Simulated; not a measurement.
Rough cost of magnetic runs on MnSe (F-43m), 1 thread of Intel(R) Xeon(R) Platinum 8175M CPU @ 2.50GHz (Skylake/Cascade Lake), on a shared host.

```xyz
2
Lattice="0.0000 2.9100 2.9100 2.9100 0.0000 2.9100 2.9100 2.9100 0.0000" Properties=species:S:1:pos:R:3 pbc="T T T"
Mn    0.0000    0.0000    0.0000
Se    1.4550    1.4550    1.4550
```

```
                                                      run  functional, mesh  k points solved  bands  iterations  wall time (s)  peak memory (GiB)
LAPW: U = 3 eV on Mn d, around-mean-field double counting     PBE, 11×11×11               56     26          15             79                0.6
                                   LAPW: U = 1 eV on Mn d     PBE, 11×11×11               56     26          11             68               0.58
                                   LAPW: U = 3 eV on Mn d     PBE, 11×11×11               56     26          12             76               0.58
                                                PAW: no U     PBE, 11×11×11               56     22          14             14                0.5
                                   LAPW: U = 5 eV on Mn d     PBE, 11×11×11               56     26          12             72               0.58
                                               LAPW: no U     PBE, 11×11×11               56     26          11             63               0.57
                                    PAW: U = 1 eV on Mn d     PBE, 11×11×11               56     22          12             17               0.51
 PAW: U = 3 eV on Mn d, around-mean-field double counting     PBE, 11×11×11               56     22          13             15               0.54
                                    PAW: U = 5 eV on Mn d     PBE, 11×11×11               56     22          10             14               0.54
```

Question: Roughly how much dearer is an iteration by LAPW than by PAW among the runs with the first row's mesh and spin treatment (collinear)?

Answer: About 5 times (medians of wall time over iterations; times from a shared host are rough).

Runs with the default search for lower states can spend part of their time in further cycles.
